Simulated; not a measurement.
## Equation of state of TiAu

```
Ti Au
1.0
     3.25400    0.00000    0.00000
     0.00000    3.25400    0.00000
     0.00000    0.00000    3.25400
Ti Au
1 1
Direct
  0.50000 0.50000 0.50000
  0.00000 0.00000 0.00000
```

The cell is COD entry 1510312, as deposited and not checked against the literature; nothing was relaxed.

Spin polarisation is left out, and whether a magnetic state lies lower isn't shown here.

No spin–orbit coupling, which matters for the heavy atoms here.

Methods: DFT, PBE, all-electron LAPW, scalar-relativistic; DFT, PBE, PAW with the program's default frozen-core files, scalar-relativistic.

For LAPW: a Γ-centred 10×10×10 k mesh, Fermi–Dirac smearing of 0.08 eV, basis error target 1 meV/atom, no spin polarisation. PAW takes a cutoff of 420 eV at this cell. The runs share mesh, smearing and spin set-up. Plane-wave (PAW) pressures include the program's estimate of the Pulay term.

The cell above is scaled evenly, with fractional coordinates and shape held.

Estimate the equilibrium volume and bulk modulus that LAPW (all electrons) gives for this fixed shape.

V0 = 17.40 Å³/atom, B0 = 140 GPa, B0′ = 4.8, from a third-order Birch–Murnaghan fit to these pressures:
```tsv
V/V(cell)	V (Å³/atom)	P, LAPW (GPa)	P, PAW (GPa)	free energy over the lowest listed, PAW (meV/atom)
0.9405	16.202	11.84	11.87	40.7
0.9700	16.711	6.23	6.25	12.2
1.0000	17.228	1.41	1.43	0.0
1.0300	17.744	-2.64	-2.63	2.1
1.0600	18.261	-6.05	-6.04	16.2
```

PAW's V0 lies 0.01 % from the all-electron value and its B0 0.0 %. Symmetry fixes shape and coordinates here, so this is the relaxed modulus.

Cost: 10 timed runs behind this (inputs of 2 atoms) took 3.6 to 30 s of wall time each (median 16 s), on one thread of AMD EPYC 7R13 (Zen 3). Launch command: `dft run input.yaml --threads 1 --pin off --max-ram 2048MiB --backend cpu --events-out ev --progress --plain --runs-dir out`. The hosts were shared, and the program was a development build.
